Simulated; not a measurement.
Input and command of a plane-wave DFT calculation:

```yaml
crystal:
  lattice:
    - [6.3931260417, 0.0, 0.0]
    - [-3.1965630209, 5.5366095617, 0.0]
    - [0.0, 0.0, 28.230579291]
  atoms:
    - { symbol: "N", position: [0.1666666667, 0.3333333333, 0.2833806532] }
    - { symbol: "N", position: [0.1666666667, 0.8333333333, 0.2833806532] }
    - { symbol: "N", position: [0.6666666667, 0.3333333333, 0.2833806532] }
    - { symbol: "N", position: [0.6666666667, 0.8333333333, 0.2833806532] }
    - { symbol: Ga, position: [0.3333333333, 0.1666666667, 0.3061440095] }
    - { symbol: Ga, position: [0.3333333333, 0.6666666667, 0.3061440095] }
    - { symbol: Ga, position: [0.8333333333, 0.1666666667, 0.3061440095] }
    - { symbol: Ga, position: [0.8333333333, 0.6666666667, 0.3061440095] }
    - { symbol: "N", position: [0.3333333333, 0.1666666667, 0.3756311696] }
    - { symbol: "N", position: [0.3333333333, 0.6666666667, 0.3756311696] }
    - { symbol: "N", position: [0.8333333333, 0.1666666667, 0.3756311696] }
    - { symbol: "N", position: [0.8333333333, 0.6666666667, 0.3756311696] }
    - { symbol: Ga, position: [0.1666666667, 0.3333333333, 0.3983945259] }
    - { symbol: Ga, position: [0.1666666667, 0.8333333333, 0.3983945259] }
    - { symbol: Ga, position: [0.6666666667, 0.3333333333, 0.3983945259] }
    - { symbol: Ga, position: [0.6666666667, 0.8333333333, 0.3983945259] }
    - { symbol: "N", position: [0.168415934, 0.3342115431, 0.4719155073] }
    - { symbol: "N", position: [0.1666501014, 0.8333324988, 0.4696509565] }
    - { symbol: "N", position: [0.665763781, 0.3342065547, 0.4719051591] }
    - { symbol: "N", position: [0.6657698249, 0.8315636229, 0.4719125086] }
    - { symbol: Ga, position: [0.3299930807, 0.1599907469, 0.4912871596] }
    - { symbol: Ga, position: [0.3299831654, 0.6700087577, 0.4912852293] }
    - { symbol: Ga, position: [0.8333049513, 0.1666631161, 0.4874072728] }
    - { symbol: Ga, position: [0.8399825609, 0.6699818394, 0.4912847869] }
    - { symbol: "N", position: [0.3284790497, 0.1570230094, 0.5643479312] }
    - { symbol: "N", position: [0.3284730186, 0.6714966827, 0.5643524685] }
    - { symbol: "N", position: [0.8332986345, 0.1666613595, 0.5651136916] }
    - { symbol: "N", position: [0.8429332939, 0.6714665336, 0.564345116] }
    - { symbol: Ga, position: [0.1728595226, 0.3364520141, 0.5731054231] }
    - { symbol: Ga, position: [0.1666003547, 0.8333315455, 0.607360966] }
    - { symbol: Ga, position: [0.6635144352, 0.3364316977, 0.5731143145] }
    - { symbol: Ga, position: [0.6635188591, 0.8270959564, 0.5731035146] }
    - { symbol: C, position: [0.8317617206, 0.1677738863, 0.689538569] }
    - { symbol: H, position: [0.9253572464, 0.3560374574, 0.6772100418] }
    - { symbol: H, position: [0.9256054717, 0.0745696871, 0.6764839774] }
    - { symbol: H, position: [0.832272936, 0.1659732363, 0.7283556349] }
    - { symbol: H, position: [0.6438597105, 0.0742768694, 0.6769758214] }
basis:
  ecutwfc: 420
kpoints:
  mp_grid: { grid: [3, 3, 1] }
hamiltonian:
  xc: pbe
  dispersion: d3bj
scf:
  occupations: { method: gaussian, width: 0.05 }
output:
  forces: true
  eigenvalues: true
  write_density: true
  volumetric_format: npy
efield:
  axis: 3
  dipole_correction: true
  ramp_width: 0.04
```

```bash
dft run input.yaml --threads 4 --pin off --max-ram 10240MiB --backend cpu --events-out ev --progress --plain --runs-dir out
```

Processor: Intel(R) Xeon(R) Platinum 8488C (Sapphire Rapids), 4 threads, on a host shared with other jobs.

**Question.** Estimate time, memory and problem size.

**Answer.** About 32 s on 4 threads of Intel(R) Xeon(R) Platinum 8488C (Sapphire Rapids), with other jobs on the host, peak memory 3.4 GiB. It solves 185 bands at 5 k points (the mesh reduced by symmetry) with about 19583 plane waves, in 21 SCF iterations.
